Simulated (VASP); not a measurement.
Set up this calculation in VASP 6.6.1, as the native input.

* Task: relaxation of cell and atoms
* Functional: PBE
* Potentials or basis: VASP PAW PBE potentials, release 64 (Se, Li_sv)
* Cutoff: 600 eV
* k mesh: 8 × 8 × 8
* Occupations: fermi-dirac, width 0.05 eV
* Spin: no spin polarisation
* Further INCAR settings: ALGO = Normal; EDIFF = 1e-06; IBRION = 2; EDIFFG = -0.005; NSW = 40; ISIF = 3

The structure of Li2Se lies in POSCAR:

```
Li2Se
1.0
    0.0000000000      3.0025000000      3.0025000000
    3.0025000000      0.0000000000      3.0025000000
    3.0025000000      3.0025000000      0.0000000000
Se Li
1 2
Direct
    0.0000000000      0.0000000000      0.0000000000
    0.7500000000      0.7500000000      0.7500000000
    0.2500000000      0.2500000000      0.2500000000
```

These files were run (other wordings do the same):

INCAR

```
SYSTEM = Li2Se
ALGO = Normal
EDIFF = 1E-6
EDIFFG = -0.005
ENCUT = 600
GGA = PE
IBRION = 2
ISIF = 3
ISMEAR = -1
LASPH = .TRUE.
LCHARG = .FALSE.
LREAL = .FALSE.
LWAVE = .FALSE.
NELM = 100
NSW = 40
PREC = Accurate
SIGMA = 0.05
```

KPOINTS

```
k-points
0
G
  8 8 8
  0 0 0
```

Potentials or basis: VASP PAW PBE potentials, release 64 (Se, Li_sv).

Command:

```bash
$ cat potpaw_PBE.64/Se/POTCAR potpaw_PBE.64/Li_sv/POTCAR > POTCAR
$ mpirun -np 1 vasp_std > vasp.out
```

Results of the run:

```json
{
 "Pressure after relaxing": "0.0 GPa",
 "Band gap on the k mesh": "2.97 eV, indirect (least direct gap 3.39 eV)"
}
```

Caveat: the cutoff is under 1.25 times the usual one of these potentials, so pressure, stress and relaxed cells hold a basis-set (Pulay) error; the relaxation stopped at its first step, so nothing moved.

Run time: 11 s on 1 thread of Intel(R) Xeon(R) 6975P-C (Granite Rapids) (shared host), peak memory 0.19 GiB.
